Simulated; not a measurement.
Cs and its substituted relatives

Computed with DFT PBE, scalar-relativistic, plane waves, PAW. Settings: 420 eV cutoff, 9×9×4 k-mesh, Gaussian smearing of 0.10 eV, no spin polarisation.

Starting point, cell and atoms relaxed:

```xyz
4
Lattice="5.4573 0.0000 0.0000 -2.7287 4.7262 0.0000 0.0000 0.0000 18.0736" Properties=species:S:1:pos:R:3 pbc="T T T"
Cs    0.0000    0.0000    0.0000
Cs    0.0000    3.1508    4.5184
Cs    0.0000    0.0000    9.0368
Cs    2.7287    1.5754   13.5552
```

Each substitution replaces an element on all its sites; cell and atoms are then relaxed within the symmetry of the start. The crystals needn't be the stable forms of their compositions. Lengths are those of the primitive cell. Mesh and smearing follow each crystal's size and gap, and all runs are without spin polarisation.

Spin-orbit coupling is left out, which matters for the bands and energies of heavy elements.

(1) Give the relaxed structure after Cs→Li.

(2) Give the relaxed structure after Cs→K.

## Answers

(1)
```xyz
4
Lattice="3.0582 0.0000 0.0000 -1.5291 2.6485 0.0000 0.0000 0.0000 10.0281" Properties=species:S:1:pos:R:3 pbc="T T T"
Li    0.0000    0.0000    0.0000
Li    0.0000    1.7657    2.5070
Li    0.0000    0.0000    5.0140
Li    1.5291    0.8828    7.5210
```
Symmetry: P6_3/mmc, No. 194, hexagonal system. Conventional cell: a = 3.058 Å, b = 3.058 Å, c = 10.028 Å, α = 90.00°, β = 90.00°, γ = 120.00°. Around Li (site symmetry -3m) lie 12 Li at 3.06 to 3.07 Å. Li (site symmetry -6m2) is surrounded by 12 Li at 3.06 to 3.07 Å.

(2)
```xyz
4
Lattice="4.7075 0.0000 0.0000 -2.3538 4.0768 0.0000 0.0000 0.0000 15.3129" Properties=species:S:1:pos:R:3 pbc="T T T"
K     0.0000    0.0000    0.0000
K     0.0000    2.7179    3.8282
K     0.0000    0.0000    7.6565
K     2.3538    1.3589   11.4847
```
Symmetry: P6_3/mmc, No. 194, hexagonal system. The conventional cell has a = 4.708 Å, b = 4.708 Å, c = 15.313 Å, α = 90.00°, β = 90.00°, γ = 120.00°.

Time and hardware: 5 of the runs behind this (PBE cell relaxation; inputs of 4 atoms) needed 7 to 95 s of wall time each (median 52 s), on one thread of Arm Neoverse V2. Launch command: `dft run input.yaml --threads 1 --pin off --max-ram 2560MiB --backend cpu --events-out ev --progress --plain --runs-dir out`. The hosts were shared, so the times are rough. The program was a development build.
